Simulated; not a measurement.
How the vibrations of MgAu change with volume

All numbers below come from DFT PBEsol, scalar-relativistic, plane waves, PAW. Plane waves to 420 eV; Γ-centred k mesh 14×14×14; Fermi-Dirac smearing of 0.15 eV. No spin polarisation. Phonons by linear response, acoustic sum rule imposed.

The cell, relaxed at this level:
```
Mg Au
1.0
     3.25893    0.00000    0.00000
     0.00000    3.25893    0.00000
     0.00000    0.00000    3.25893
Mg Au
1 1
Direct
  0.50000 0.50000 0.50000
  0.00000 0.00000 0.00000
```

In a metal, frequencies depend on the k mesh and the smearing, soft modes most. Spin–orbit coupling is left out, which can shift energies with elements as heavy as these.

Cells at 0.98 and 1.02 times the equilibrium volume were relaxed in shape and atoms as far as symmetry leaves them free; γ = −d ln ν / d ln V, modes matched by rank.

Q: Give the optical frequencies at Γ (cm⁻¹) at the three volumes and the mode Grüneisen parameters.

A:
```
0.98 V    V  1.02 V     γ  degeneracy
   214  205     195  2.35           3
```

Q: What pressures hold the two strained cells, and what bulk modulus follows?

A: 1.96 GPa at 0.98 V and -1.74 GPa at 1.02 V, so B = −dP/d ln V ≈ 93 GPa.

Wall-clock times, where recorded: PBEsol single point (2 runs, 2 atoms), 3.5 to 3.6 s each; PBEsol cell relaxation (2 atoms), 16 s; PBEsol phonon run (3 runs), 46 to 48 s each. They ran on one thread of Arm Neoverse V1 or Arm Neoverse V2. The times give a sense of scale, and aren't a controlled comparison. The hosts were shared, so the times are rough. The program was a development build.
